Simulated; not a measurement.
# InTe under changes of volume

One of the cells (29.218 Å³/atom); the others are scaled copies at fixed shape and fractional positions:

```
Te In
1.0
     0.00000    3.08000    3.08000
     3.08000    0.00000    3.08000
     3.08000    3.08000    0.00000
Te In
1 1
Direct
  0.50000 0.50000 0.50000
  0.00000 0.00000 0.00000
```

```yaml
Program: an electronic-structure code
Functional: PBE
Potentials_or_basis: built-in PAW earlier set
Cutoff: "710 eV (not typed: the program's choice for these potentials)"
k_mesh: 8 × 8 × 8
Occupations: fermi-dirac, width 0.05 eV
Spin: no spin polarisation
```

```tsv
volume (Å³/atom)	energy over the lowest point (meV/atom)	pressure (GPa)
27.465	70.24	6.9
28.049	47.79	5.5
28.634	?	?
29.218	17.29	3.0
29.802	8.15	2.0
30.387	2.49	1.1
30.971	0.00	0.3
```

What does the run at 28.634 Å³/atom give?

Energy over the lowest point 30.34 meV/atom; pressure 4.2 GPa.

Worked out: A Birch-Murnaghan fit of order 3 (a polynomial in V^(-2/3)) to the other rows has its minimum at 31.21 Å³/atom, just outside them, with B0 = V·E''(V) = 39 GPa and B' = 5.2. It gives 30.32 meV/atom at 28.634 Å³/atom, against the run's 30.34, and -dE/dV = 4.2 GPa, against 4.2.

Energies are extrapolated to zero smearing.

Time and hardware: 7 timed runs behind this (PBE single point; inputs of 2 atoms) took 1.8 to 2.7 s of wall time each (median 2.4 s), on 2 threads of Arm Neoverse V2. Launch command: `dft run input.yaml --threads 2 --pin off --max-ram 5120MiB --backend cpu --events-out ev --progress --plain --runs-dir out`. The hosts were shared with other jobs. The program was a development build.
